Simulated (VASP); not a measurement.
ZrSeS:

```xyz
3
Lattice="3.7500 0.0000 0.0000 -1.8750 3.2476 0.0000 0.0000 0.0000 6.2348" Properties=species:S:1:pos:R:3 pbc="T T T"
Zr    0.0000    0.0000    0.0780
Se    1.8750    1.0825    4.6972
S     0.0000    2.1651    1.4596
```

The cell comes from a database or a generator and needn't be the stable form of this composition.

| Quantity | Value |
| --- | --- |
| Program | VASP 6.6.1 |
| Task | relaxation of cell and atoms |
| Functional | PBEsol |
| Potentials or basis | VASP PAW PBE potentials, release 64 (Zr_sv, Se, S) |
| Cutoff | 600 eV |
| k mesh | 8 × 8 × 4 |
| Occupations | gaussian, width 0.02 eV |
| Spin | no spin polarisation |

At the start: pressure -2.3 GPa; volume 25.31 Å³/atom.

Question: Where does the relaxation end?

Answer: Over 18 steps the energy falls by 9.4 meV/atom and the volume is 23.60 Å³/atom (-6.8 %); space group P3m1 (No. 156, to 0.05 Å).

Step by step:
```tsv
step	energy change (eV)	largest force (eV/Å)	pressure (GPa)	volume (Å³)
1	0.0000	0.1596	-2.34	75.93
2	-0.0006	0.5253	2.71	71.94
3	-0.0176	0.2208	0.11	73.88
4	-0.0217	0.1201	-0.02	73.68
5	-0.0225	0.0872	-0.09	73.56
6	-0.0225	0.0853	-0.09	73.55
7	-0.0231	0.0465	-0.06	73.37
8	-0.0234	0.0752	-0.02	73.15
9	-0.0239	0.0740	-0.05	73.01
10	-0.0254	0.0735	-0.12	72.59
11	-0.0273	0.0719	-0.24	71.73
12	-0.0265	0.1112	-0.36	70.03
13	-0.0279	0.0713	-0.26	71.14
14	-0.0270	0.1182	0.71	70.14
15	-0.0283	0.0306	0.06	70.79
16	-0.0283	0.0287	0.07	70.79
17	-0.0283	0.0346	-0.05	70.80
18	-0.0283	0.0028	0.01	70.80
```

Final structure:
```
Zr Se S
1.0
     3.68140    0.00000    0.00000
    -1.84070    3.18819    0.00000
     0.00000    0.00000    6.03186
Zr Se S
1 1 1
Direct
  0.00000 0.00000 0.01331
  0.66667 0.33333 0.74169
  0.33333 0.66667 0.24500
```

Caveat: the PAW data sets were made with another functional, which shifts forces and pressure a little; this functional lacks dispersion, which binds the layers, so the pressure and a relaxed spacing across them are unreliable.

The PBEsol cell relaxation behind this (3 atoms in its input) took 11 min of wall time on one MPI rank of Intel Xeon Platinum 8488C (Sapphire Rapids). The command was `mpirun -np 1 vasp_std > vasp.out`. The host was shared, so the time is rough.
